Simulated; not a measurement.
**EuZn**

```
CELL_PARAMETERS angstrom
3.74120 0.00000 0.00000
0.00000 3.74120 0.00000
0.00000 0.00000 3.74120
ATOMIC_POSITIONS crystal
Eu 0.00000 0.00000 0.00000
Zn 0.50000 0.50000 0.50000
```

Atoms are numbered in the order listed.

The cell is the one relaxed in the Materials Project (mp-1261), not relaxed further here; entries there can be hypothetical.

Semilocal functionals without a Hubbard term describe localised f shells poorly; where the shell is localised, the real material differs.

The magnetic state is the one reached from the start moments; no search over orders was made, so it needn't be the ground state.

Spin–orbit coupling is left out, though it moves levels of the heavy atoms by tenths of an eV or more.

All numbers are computed: DFT, PBE, all-electron LAPW, scalar-relativistic; DFT, PBE, PAW with the program's default frozen-core files, scalar-relativistic.

For LAPW: a Γ-centred 10×10×10 k mesh, Fermi–Dirac smearing of 0.03 eV, basis error target 0.5 meV/atom, spin-polarised from start moments Eu1 7 μB. PAW takes a cutoff of 420 eV at this cell. The runs share mesh, smearing and spin set-up. Values come from LAPW unless marked.

* Löwdin charges (with 0.24 e of the cell spilling out of the atomic basis, so their sizes and signs hang on that basis): Eu1 -0.77, Zn2 1.00 e
* Bader charges (from the PAW run): Eu1 +1.00, Zn2 -1.00 e
* Moments in the spheres: Eu1 6.87, Zn2 0.02 μB
* Band gap: none: bands cross the Fermi level, a metal
* Volume per atom: 26.18 Å³

(1) Give the computed value. Density of states at the Fermi level (0.2 eV bin).

(2) Moment of the cell: what does the calculation give?

(3) Pressure at this cell: what does the calculation give?

Results:

(1) 1.86 states/eV per cell.

(2) 6.99 μB.

(3) 0.22 GPa.

Of two timed runs behind this (inputs of 2 atoms), the shorter needed 17 s of wall time and the longer 38 s, on one thread (processor not recorded). The program was a development build.
